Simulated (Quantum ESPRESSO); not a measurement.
The system is TlBr.

```
Tl Br
1.0
     3.98000    0.00000    0.00000
     0.00000    3.98000    0.00000
     0.00000    0.00000    3.98000
Tl Br
1 1
Cartesian
  0.0000 0.0000 0.0000
  1.9900 1.9900 1.9900
```

Base run:

- Program: Quantum ESPRESSO 7.5
- Functional: PBE
- Potentials or basis: SG15 PBE 1.2
- Cutoff: 844 eV
- Density cutoff: 3374 eV
- k mesh: 7 × 7 × 7
- Occupations: fermi-dirac, width 0.05 eV
- Spin: no spin polarisation

Its results: pressure 1.2 GPa.

Problem. The run is repeated on the same cell with these changes: functional from PBE to BLYP. What comes out?

Solution. Pressure 3.5 GPa.

BLYP binds less tightly than PBE, so the same cell stands under more pressure.

Caveats: the potentials were made for another functional, which shifts forces and pressure (some runs).

Timing: of two timed runs behind this (inputs of 2 atoms), the shorter took 87 s of wall time and the longer 95 s, on one thread of Intel Xeon Platinum 8259CL (Skylake/Cascade Lake). The hosts were shared with other jobs.
